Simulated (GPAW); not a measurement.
# Cu2O (Cuprite) (Pn-3m) in GPAW: a series of runs

Runs on Cu2O (Cuprite). Level: PBE. Tasks: single point.

Everything below comes from runs of GPAW 26.7.0. Logs are shortened: lines on timing, memory, paths and dates and some standing lists are left out, and cuts for length are marked. The log counts tension as positive stress, the text compression.

## Step 1: The crystal as given

It takes space group Pn-3m (No. 224, cubic). Conventional cell: a = 4.260 Å, b = 4.260 Å, c = 4.260 Å, α = 90.00°, β = 90.00°, γ = 90.00°. Around Cu (site symmetry -3m) lie 2 O at 1.84 Å. Around O (site symmetry -43m) lie 4 Cu at 1.84 Å.

## Step 2: Single point, PBE

The input, run.py:

```python
from ase.dft.bandgap import bandgap
from ase.io import read, write
from ase.units import GPa
from gpaw import GPAW, PW

atoms = read('Cu2O.xyz')

calc = GPAW(mode=PW(400),
            xc='PBE',
            kpts={'size': (5, 5, 5), 'gamma': True},
            occupations={'name': 'fermi-dirac', 'width': 0.05},
            nbands=51,
            convergence={'density': 1e-05, 'energy': 1e-05},
            maxiter=80,
            txt='gpaw.txt')
atoms.calc = calc
energy = atoms.get_potential_energy()
forces = atoms.get_forces()
stress = atoms.get_stress()
calc.write('gs.gpw')
write('result.traj', atoms)
print(f'Energy: {energy:.6f} eV')
print('Forces (eV/A):')
print(forces.round(4))
print('Stress (GPa):', (stress / GPa).round(3))
print('Fermi level:', round(calc.get_fermi_level(), 4), 'eV')
print(f'Gap: {bandgap(calc)[0]:.4f} eV, direct: {bandgap(calc, direct=True)[0]:.4f} eV')
```

The input, Cu2O.xyz:

```xyz
6
Lattice="4.2600000000 0.0000000000 0.0000000000 0.0000000000 4.2600000000 0.0000000000 0.0000000000 0.0000000000 4.2600000000" Properties=species:S:1:pos:R:3 pbc="T T T"
Cu     3.1950000000      1.0650000000      3.1950000000
Cu     3.1950000000      3.1950000000      1.0650000000
Cu     1.0650000000      3.1950000000      3.1950000000
Cu     1.0650000000      1.0650000000      1.0650000000
O      2.1300000000      2.1300000000      2.1300000000
O      0.0000000000      0.0000000000      0.0000000000
```

Potentials or basis: GPAW PAW data sets (gpaw-data 1.2.1), pw.

Run with:

```
> OMP_NUM_THREADS=1 python run.py
```

gpaw.txt:

```text
__  _  _
 | _ |_)|_||  |
 |__||  | ||/\| - 26.7.0

Input parameters:
  mode=PW(ecut=400.0),
  convergence={'density': 1e-05, 'energy': 1e-05},
  kpts=MonkhorstPack(size=(5, 5, 5), gamma=True),
  maxiter=80,
  nbands=51,
  occupations=Occupations(name='fermi-dirac', width=0.05),
  xc=XC(name='PBE')

Diagonalizing LCAO Hamiltonian
Converting LCAO to pw mode
    .---------.
   /|         |
  / | Cu      |
 *  |         |
 |  |  O CuCu |
 |  .---------.
 | /Cu       /
 |/         /
 O---------*

Atoms  # Å, Bohr magnetons
|   | symbol |        x |        y |        z |    initial magnetic moments |
|---|--------|----------|----------|----------|-----------------------------|
| 0 |     Cu | 3.195000 | 1.065000 | 3.195000 | ( 0.0000,  0.0000,  0.0000) |
| 1 |     Cu | 3.195000 | 3.195000 | 1.065000 | ( 0.0000,  0.0000,  0.0000) |
| 2 |     Cu | 1.065000 | 3.195000 | 3.195000 | ( 0.0000,  0.0000,  0.0000) |
| 3 |     Cu | 1.065000 | 1.065000 | 1.065000 | ( 0.0000,  0.0000,  0.0000) |
| 4 |      O | 2.130000 | 2.130000 | 2.130000 | ( 0.0000,  0.0000,  0.0000) |
| 5 |      O | 0.000000 | 0.000000 | 0.000000 | ( 0.0000,  0.0000,  0.0000) |

Unit cell  # Å
| periodic |        x |        y |        z |  lengths |    angles |
|----------|----------|----------|----------|----------|-----------|
|      yes | 4.260000 | 0.000000 | 0.000000 | 4.260000 | 90.000000 |
|      yes | 0.000000 | 4.260000 | 0.000000 | 4.260000 | 90.000000 |
|      yes | 0.000000 | 0.000000 | 4.260000 | 4.260000 | 90.000000 |

Number of symmetries: 24
Symmetry operations  # r_c * U_cc + t_c -> r_c
|    | kind |            matrix            |
|----|------|------------------------------|
|  0 |  E   |  1, 0, 0,  0, 1, 0,  0, 0, 1 |
|  1 |  σ   |  1, 0, 0,  0, 0, 1,  0, 1, 0 |
|  2 |  σ   |  1, 0, 0,  0, 0,-1,  0,-1, 0 |
|  3 |  C2  |  1, 0, 0,  0,-1, 0,  0, 0,-1 |
|  4 |  σ   |  0, 1, 0,  1, 0, 0,  0, 0, 1 |
|  5 |  C3  |  0, 1, 0,  0, 0, 1,  1, 0, 0 |
|  6 |  C3  |  0, 1, 0,  0, 0,-1, -1, 0, 0 |
|  7 |  S4  |  0, 1, 0, -1, 0, 0,  0, 0,-1 |
|  8 |  C3  |  0, 0, 1,  1, 0, 0,  0, 1, 0 |
|  9 |  σ   |  0, 0, 1,  0, 1, 0,  1, 0, 0 |
| 10 |  S4  |  0, 0, 1,  0,-1, 0, -1, 0, 0 |
| 11 |  C3  |  0, 0, 1, -1, 0, 0,  0,-1, 0 |
| 12 |  C3  |  0, 0,-1,  1, 0, 0,  0,-1, 0 |
| 13 |  σ   |  0, 0,-1,  0, 1, 0, -1, 0, 0 |
| 14 |  S4  |  0, 0,-1,  0,-1, 0,  1, 0, 0 |
| 15 |  C3  |  0, 0,-1, -1, 0, 0,  0, 1, 0 |
| 16 |  S4  |  0,-1, 0,  1, 0, 0,  0, 0,-1 |
| 17 |  C3  |  0,-1, 0,  0, 0, 1, -1, 0, 0 |
| 18 |  C3  |  0,-1, 0,  0, 0,-1,  1, 0, 0 |
| 19 |  σ   |  0,-1, 0, -1, 0, 0,  0, 0, 1 |
| 20 |  C2  | -1, 0, 0,  0, 1, 0,  0, 0,-1 |
| 21 |  S4  | -1, 0, 0,  0, 0, 1,  0,-1, 0 |
| 22 |  S4  | -1, 0, 0,  0, 0,-1,  0, 1, 0 |
| 23 |  C2  | -1, 0, 0,  0,-1, 0,  0, 0, 1 |

BZ-sampling:
  Number of BZ points: 125
  Number of IBZ points: 10

  Monkhorst-Pack size: [5, 5, 5]
  Monkhorst-Pack shift: [0, 0, 0]

K-points  # in reciprocal-cell coordinates
|   |                                coordinates |     weight |
|---|--------------------------------------------|------------|
| 0 | (  0.00000000,   0.00000000,   0.00000000) | 0.00800000 |
| 1 | (  0.20000000,   0.00000000,   0.00000000) | 0.04800000 |
| 2 | (  0.20000000,   0.20000000,   0.00000000) | 0.09600000 |
| 3 | (  0.20000000,   0.20000000,   0.20000000) | 0.06400000 |
| 4 | (  0.40000000,   0.00000000,   0.00000000) | 0.04800000 |
| 5 | (  0.40000000,   0.20000000,   0.00000000) | 0.19200000 |
| 6 | (  0.40000000,   0.20000000,   0.20000000) | 0.19200000 |
| 7 | (  0.40000000,   0.40000000,   0.00000000) | 0.09600000 |
| 8 | (  0.40000000,   0.40000000,   0.20000000) | 0.19200000 |
| 9 | (  0.40000000,   0.40000000,   0.40000000) | 0.06400000 |

Plane wave coefficients: 1413
Cutoff: 400.0 eV

Spin-components: 1 (collinear spins)
Bands:           51
Projectors:      34
Spin-degeneracy: 2
Datatype:        complex128

Parallelization:
  kpt:    1
  domain: 1
  band:   1

Density:
  Valence electrons: 56.0
  Components: 1
  Grid points: [20 20 20]
  Charge: 0.0  # |e|

Potential:
  Grid points: [20 20 20]

species:
  Cu:
    name:    Copper
    Z:       29.0
    valence: 11
    core:    18
    charge:  0.0  # [|e|]
    compensation charges:
      type: gauss
      rc: 0.33  # [Å]
      lmax: 2
    cutoffs:
      filter: 2.06  # [Å]
      core: 2.43  # [Å]
    projectors
    | kind |    occ | energy [eV] | rcut [Å] |
    |------|--------|-------------|----------|
    |   4s |  1.000 |      -4.609 |    1.164 |
    |   4p |  0.000 |      -0.698 |    1.164 |
    |   3d | 10.000 |      -5.039 |    1.058 |
    |    s |        |      22.603 |    1.164 |
    |    p |        |      26.513 |    1.164 |
    |    d |        |      22.172 |    1.058 |

    Using partial waves for Cu as LCAO basis

  O:
    name:    Oxygen
    Z:       8.0
    valence: 6
    core:    2
    charge:  0.0  # [|e|]
    compensation charges:
      type: gauss
      rc: 0.21  # [Å]
      lmax: 2
    cutoffs:
      filter: 1.17  # [Å]
      core: 0.83  # [Å]
    projectors
    | kind |    occ | energy [eV] | rcut [Å] |
    |------|--------|-------------|----------|
    |   2s |  2.000 |     -23.961 |    0.688 |
    |   2p |  4.000 |      -9.029 |    0.598 |
    |    s |        |       3.251 |    0.688 |
    |    p |        |      18.182 |    0.598 |
    |    d |        |       0.000 |    0.619 |

    Using partial waves for O as LCAO basis

Reference energy: -184167.511967  # eV

eigensolver:
  PPCG
  Converge bands: occupied
  niter=2

density mixing:
  MSR1-Mixer
  Pratt-step length: 0.05
  Maximum mixing coefficient: 0.75
  Old densities: 10
  SVD Regularization: 0.005
  Good broyden scale: 1.0
  Trust region scale: 1.0
  Backstep threshold: 4.0
  History deletion threshold: 6.0
  Fourier metric: weight=20.0, sigma=0.015

occupation numbers:
  Fermi-Dirac:
    width: 0.0500  # eV

poisson solver:
  ecut: 3200.0  # eV

xc functional:
  name: PBE with 2 nearest neighbor stencil

convergence criteria:
- Maximum integral of absolute [dens]ity change: 1e-05 electrons / valence electron
- Maximum [total energy] change in last 3 cyles: 1e-05 eV / valence electron
- Maximum integral of absolute [eigenst]ate change: 4e-08 eV^2 / valence electron
maximum number of iterations: 80

SCF iterations
|iter     | |      energy | eigst |  dens |
|---------|-|-------------|-------|-------|
|iter:   1| |  -28.153428 | +0.07 |       |
|iter:   2| |  -26.109214 | -1.78 | -0.98 |
|iter:   3| |  -23.167462 | -1.38 | -1.09 |
|iter:   4| |  -23.094440 | -3.18 | -1.68 |
|iter:   5| |  -23.048797 | -3.38 | -1.84 |
|iter:   6| |  -23.047490 | -4.56 | -2.53 |
|iter:   7| |  -23.047473 | -5.55 | -3.02 |
|iter:   8| |  -23.047485c| -6.01 | -3.56 |
|iter:   9| |  -23.047480c| -6.71 | -4.13 |
|iter:  10| |  -23.047480c| -7.51c| -4.49 |
|iter:  11| |  -23.047480c| -7.66c| -4.77 |
|iter:  12| |  -23.047480c| -8.45c| -5.87c|

Converged in 12 steps
Energy contributions relative to reference atoms: (reference = -184167.511967)

Energy contributions:
  Kinetic:         -28.551921
  Coulomb:          21.471709
  Zero:              0.714870
  External:          0.000000
  Xc:              -16.682032
  Entropy:          -0.000212
  Spinorbit:         0.000000
  ----------------------------
  Free energy:     -23.047586
  Extrapolated:    -23.047480

dipole moment: (-12.059665, -12.059665, -12.059665)  # |e|*Ang

Fermi level: 5.666
Eigenvalues  # (at kpt = [0.000, 0.000, 0.000])
| band index |      eig [eV] | occ [0-2] |
|------------|---------------|-----------|
|          0 |       -15.072 |     2.000 |
|        ... |               |           |
|         20 |         3.609 |     2.000 |
|         21 |         3.609 |     2.000 |
|         22 |         3.804 |     2.000 |
|         23 |         3.804 |     2.000 |
|         24 |         3.804 |     2.000 |
|         25 |         5.400 |     1.990 |
|         26 |         5.400 |     1.990 |
|         27 |         5.400 |     1.990 |
|         28 |         5.856 |     0.044 |
|         29 |         6.597 |     0.000 |
|         30 |         6.597 |     0.000 |
|         31 |        13.367 |     0.000 |
|         32 |        13.367 |     0.000 |
|         33 |        13.367 |     0.000 |
|         34 |        14.682 |     0.000 |
|         35 |        14.682 |     0.000 |
|        ... |               |           |
|         50 |        28.726 |     0.000 |

Gap: 0.456 eV
Transition (v -> c):
  (s=0, k=0, n=27, [0.00, 0.00, 0.00]) -> (s=0, k=0, n=28, [0.00, 0.00, 0.00])
No difference between direct/indirect transitions

Forces  # eV/Ang
|        x |        y |        z |
|----------|----------|----------|
| -0.00001 |  0.00001 | -0.00001 |  # Cu   0
| -0.00001 | -0.00001 |  0.00001 |  # Cu   1
|  0.00001 | -0.00001 | -0.00001 |  # Cu   2
|  0.00001 |  0.00001 |  0.00001 |  # Cu   3
|  0.00000 |  0.00000 | -0.00000 |  # O    4
| -0.00000 |  0.00000 |  0.00000 |  # O    5

Stress tensor  # eV/Ang^3
|        x |        y |        z |
|----------|----------|----------|
| 0.168497 | 0.000000 | 0.000000 |
| 0.000000 | 0.168497 | 0.000000 |
| 0.000000 | 0.000000 | 0.168497 |

# Writing to gs.gpw (mode='')
```

Run time: 12 s. Hardware: 1 thread of Intel Xeon Platinum 8375C at 2.90GHz (Ice Lake), shared host; peak memory 0.16 GiB.

The run converged, but some of its settings lie outside the range that counts as converged, so its numbers aren't taken as properties of the crystal.

What came out:

```
Free energy            : -23.0476 eV
Pressure               : -27.0 GPa
Band gap on the k mesh : 0.46 eV, direct
```

Caveat: with these Cu and Au data sets, volumes or pressures lay over 1.5 % or 2 GPa off other programs in two to four cells of ten; the cutoff is short for stress and forces, so pressures can be off by a GPa or more; an odd mesh through Γ misses points on the zone boundary, where band edges often lie.

(Continued in part 2 of 2.)
